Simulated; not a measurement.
A run of the program is set up as follows.

input.yaml

```yaml
crystal:
  lattice:
    - [-0.017367, 1.898896, 1.982327]
    - [1.929034, -0.007312, 1.972273]
    - [1.945275, 1.905083, -0.023553]
  atoms:
    - { symbol: Pd, position: [0.0, 0.0, 0.0], spin: 0.5 }
kpoints:
  mp_grid: { grid: [12, 12, 12] }
scf:
  occupations: { method: fermi_dirac, width: 0.1 }
hamiltonian:
  xc: r2scan
  dispersion: d4
  pseudopotentials: { kind: all_electron, lapw: { basis_error: 0.001 } }
  hubbard:
    occupation_matrices:
      s0_up:
        matrix:
          - [0.98, 0.0, 0.0, 0.0, 0.0]
          - [0.0, 0.98, 0.0, 0.0, 0.0]
          - [0.0, 0.0, 0.98, 0.0, 0.0]
          - [0.0, 0.0, 0.0, 0.98, 0.0]
          - [0.0, 0.0, 0.0, 0.0, 0.02]
      s0_down:
        matrix:
          - [0.98, 0.0, 0.0, 0.0, 0.0]
          - [0.0, 0.98, 0.0, 0.0, 0.0]
          - [0.0, 0.0, 0.98, 0.0, 0.0]
          - [0.0, 0.0, 0.0, 0.98, 0.0]
          - [0.0, 0.0, 0.0, 0.0, 0.02]
    sites:
      - { site: 0, l: d, u_eff: 2, starting_ns: [{ spin: up, occupation_matrix: s0_up }, { spin: down, occupation_matrix: s0_down }] }
    double_counting: fll
    projectors: ortho-atomic
magnetization:
  spin_polarized: true
output:
  forces: true
  stress: true
  eigenvalues: true
  hubbard: {}
```

Potentials or basis: all-electron LAPW, scalar-relativistic.

The run is started by

```sh
$ dft run input.yaml --threads 1 --pin off --max-ram 3072MiB --backend cpu --events-out ev --progress --plain --runs-dir out
```

Problem. What does it give for the absolute moment?

Solution. 0.43 μB per cell.

Problem. Predict the pressure.

Solution. 2.6 GPa.

Problem. Predict the site moments.

Solution. Pd +0.40 μB.

Problem. Estimate the net moment.

Solution. 0.39 μB per cell.

Stress tensor (GPa, compression positive):
```
3.00 0.04 1.01
0.04 3.61 0.50
1.01 0.50 1.28
```

Caveat: the typed start of the occupations wasn't kept; pairwise dispersion overbinds metals, which lowers pressure and volume; the U is typed as a test and isn't derived for this compound. The state reached can hang on the start; a lower one may exist.

Run time: the r2SCAN+D4+U single point behind this took 8.9 min on one thread of Intel Xeon Platinum 8259CL (Skylake/Cascade Lake), with a peak memory of 1.8 GiB. The host was shared, and the program was a development build.
